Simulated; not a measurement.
W (Im-3m)

The calculation used an electronic-structure code, DFT PBE, scalar-relativistic, plane waves, PAW.

Plane waves to 420 eV, a k mesh through Γ of 18×18×18 on the computed 1-atom cell and Gaussian smearing (0.10 eV); no spin polarisation.

The structure is relaxed at this level of theory with its symmetry kept.

```yaml
crystal:
  lattice:
    - [-1.59178, 1.59178, 1.59178]
    - [1.59178, -1.59178, 1.59178]
    - [1.59178, 1.59178, -1.59178]
  atoms:
    - { symbol: W, position: [0.00000, 0.00000, 0.00000] }
```

Task: Formation energy from the elements' standard states (uncorrected)?

Result: +0.007 eV/atom.

Task: Density of states at the Fermi level?

Result: 0.40 states/eV per cell.

Task: Löwdin character within 0.5 eV of the Fermi level?

Result: W 5d 88 %, unprojected 8 %.

Task: Bader charges (e)?

Result: W (1 in the cell) 0.00.

Spin-orbit coupling is left out, which matters for the bands of heavy elements.

Cost: of two timed runs behind this, the shorter needed 3.5 s of wall time and the longer 11 s, on one thread of Intel Xeon 6975P-C (Granite Rapids), where recorded. Among them: PBE single point, 11 s. Some hosts were shared, so the times are rough. The program was a development build.
